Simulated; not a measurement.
# MgO2 (Pa-3): settings compared, part 2 of 2

The steps go on from the part before.

**10. Band structure, PBE**

Input file input.yaml:

```yaml
crystal:
  lattice:
    - [4.82861247, 0.0, 0.0]
    - [0.0, 4.82861247, 0.0]
    - [0.0, 0.0, 4.82861247]
  atoms:
    - { symbol: Mg, position: [0.0, 0.0, 0.0] }
    - { symbol: Mg, position: [0.5, 0.0, 0.5] }
    - { symbol: Mg, position: [0.5, 0.5, 0.0] }
    - { symbol: Mg, position: [0.0, 0.5, 0.5] }
    - { symbol: O, position: [0.58942444, 0.91057556, 0.08942444] }
    - { symbol: O, position: [0.91057556, 0.08942444, 0.58942444] }
    - { symbol: O, position: [0.08942444, 0.58942444, 0.91057556] }
    - { symbol: O, position: [0.41057556, 0.41057556, 0.41057556] }
    - { symbol: O, position: [0.58942444, 0.58942444, 0.58942444] }
    - { symbol: O, position: [0.91057556, 0.41057556, 0.08942444] }
    - { symbol: O, position: [0.08942444, 0.91057556, 0.41057556] }
    - { symbol: O, position: [0.41057556, 0.08942444, 0.91057556] }
hamiltonian:
  xc: pbe
  pseudopotentials: { kind: nc, accuracy: stringent }
kpoints:
  mp_grid: { grid: [6, 6, 6] }
  band_path:
    path:
      - [[0.0, 0.0, 0.0], [0.0, 0.5, 0.0], [0.5, 0.5, 0.0], [0.0, 0.0, 0.0], [0.5, 0.5, 0.5], [0.0, 0.5, 0.0]]
      - [[0.5, 0.5, 0.0], [0.5, 0.5, 0.5]]
    npoints: 10
scf:
  occupations: { method: fermi_dirac, width: 0.05 }
  n_extra_bands: 30
output:
  forces: true
  stress: true
  eigenvalues: true
  fatbands: false
  write_density: true
  write_potential: true
  elf: true
  volumetric_format: npy
```

Potentials or basis: PseudoDojo stringent (PBE files).

Command:

```console
> dft run input.yaml --threads 2 --pin off --max-ram 5120MiB --backend cpu --events-out ev --progress --plain --runs-dir out
```

Log:

```text
Warning: RAYON_NUM_THREADS=2 ignored (pool sized by the plan → 2); use --threads N
scf.n_extra_bands = 30 over 44 filled bands (N_el = 88.0): the run solves 74 bands
Engine: dft, x86_64-unknown-linux-gnu
[... 69 lines left out ...]
  k-point 1: bands = ["-65.7360", "-65.7345", "-65.7344", "-65.7344", "-32.5376", "-32.5375", "-32.5371", "-32.5308", "-32.5268", "-32.5262", "-32.5255", "-32.5244", "-32.5234", "-32.5191", "-32.5182", "-32.5181", "-14.0314", "-13.3368", "-13.2765", "-13.2765", "-7.6790", "-7.6774", "-7.6603", "-7.2954", "0.9894", "1.1468", "1.3697", "1.4474", "2.0390", "2.0458", "2.3381", "2.6575", "2.8759", "3.6099", "3.6523", "3.8012", "5.2340", "5.3070", "5.3382", "6.5111", "6.5257", "6.6115", "6.9313", "7.0148", "11.3215", "11.4498", "11.5183", "11.5269", "14.0394", "17.7657", "17.9941", "18.1025", "18.6205", "18.7448", "18.9219", "19.5974", "19.7730", "20.0214", "20.7357", "20.7659", "21.4257", "21.6054", "21.7918", "21.8129", "22.1286", "22.5054", "23.2005", "23.9677", "24.7481", "24.7691", "27.6562", "27.7115", "29.2499", "29.5027"]
  k-point 2: bands = ["-65.7357", "-65.7348", "-65.7344", "-65.7344", "-32.5354", "-32.5353", "-32.5337", "-32.5310", "-32.5291", "-32.5266", "-32.5259", "-32.5243", "-32.5228", "-32.5227", "-32.5197", "-32.5195", "-13.8862", "-13.4847", "-13.2641", "-13.2640", "-7.6777", "-7.6751", "-7.6028", "-7.3933", "0.7786", "0.8129", "1.2276", "1.3202", "2.2322", "2.3538", "2.4425", "2.8481", "3.0232", "3.3240", "3.3609", "3.7388", "5.6364", "5.7569", "5.7974", "6.4302", "6.4505", "6.6359", "6.7669", "6.9811", "11.0294", "11.2051", "11.4453", "11.4710", "14.9056", "16.9007", "17.8344", "17.9781", "18.5456", "19.0207", "19.2489", "19.4998", "19.7585", "20.0842", "20.1871", "20.6630", "21.0459", "21.8533", "21.9501", "22.2095", "22.5532", "22.6442", "22.7986", "24.8663", "25.4384", "25.5079", "25.6096", "27.9727", "28.0184", "28.3473"]
  k-point 23: bands = ["-65.7348", "-65.7348", "-65.7348", "-65.7348", "-32.5419", "-32.5419", "-32.5419", "-32.5419", "-32.5214", "-32.5214", "-32.5214", "-32.5214", "-32.5193", "-32.5193", "-32.5193", "-32.5193", "-13.4193", "-13.4193", "-13.4193", "-13.4193", "-7.7261", "-7.7261", "-7.7261", "-7.7261", "1.5025", "1.5025", "1.5025", "1.5025", "1.6461", "1.6461", "1.6461", "1.6461", "3.7353", "3.7353", "3.7353", "3.7353", "6.2903", "6.2903", "6.2903", "6.2903", "6.4603", "6.4603", "6.4603", "6.4603", "11.4936", "11.4936", "11.4936", "11.4936", "16.5764", "16.5764", "16.5764", "16.5764", "18.4396", "18.4396", "18.4396", "18.4396", "22.1883", "22.1883", "22.1883", "22.1883", "22.4598", "22.4598", "22.4598", "22.4598", "22.7579", "22.7579", "22.7579", "22.7579", "23.0788", "23.0788", "23.0788", "23.0788", "28.3267", "28.3267"]
```

bands.tsv:

```text
[... 79 lines left out ...]
```

It took 18 s on 2 threads of AMD EPYC 9R45 (Zen 5), shared host; peak memory 1.8 GiB.

What came out:

```yaml
Free_energy: -10077.1918 eV
Pressure: 5.6 GPa
Largest_force: 0.081 eV/Å
Band_gap_on_the_k_mesh: 3.93 eV, indirect (least direct gap 4.05 eV)
Band_gap_along_the_path: 3.91 eV, indirect (least direct gap 4.03 eV)
```

Forces in eV/Å, atoms in the order of the input:
```
Mg   0.000  0.000  0.000
Mg   0.000  0.000  0.000
Mg   0.000  0.000  0.000
Mg   0.000  0.000  0.000
O   -0.047  0.047 -0.047
O    0.047 -0.047 -0.047
O   -0.047 -0.047  0.047
O    0.047  0.047  0.047
O   -0.047 -0.047 -0.047
O    0.047  0.047 -0.047
O   -0.047  0.047  0.047
O    0.047 -0.047  0.047
```

Levels at the corners of the path, in eV from the valence-band top:
```tsv
point	band 41	band 42	band 43	band 44	band 45	band 46	band 47	band 48
Γ	-0.49	-0.49	0.00	0.00	4.53	4.54	4.54	4.54
X	-0.71	-0.71	-0.12	-0.12	3.98	3.98	4.40	4.40
M	-0.49	-0.49	-0.49	-0.49	4.19	4.19	4.19	4.19
Γ	-0.49	-0.49	0.00	0.00	4.53	4.54	4.54	4.54
R	-0.56	-0.56	-0.56	-0.56	4.47	4.47	4.47	4.47
X	-0.71	-0.71	-0.12	-0.12	3.98	3.98	4.40	4.40
M	-0.49	-0.49	-0.49	-0.49	4.19	4.19	4.19	4.19
R	-0.56	-0.56	-0.56	-0.56	4.47	4.47	4.47	4.47
```

As with any semilocal functional, this PBE gap is likely too small.
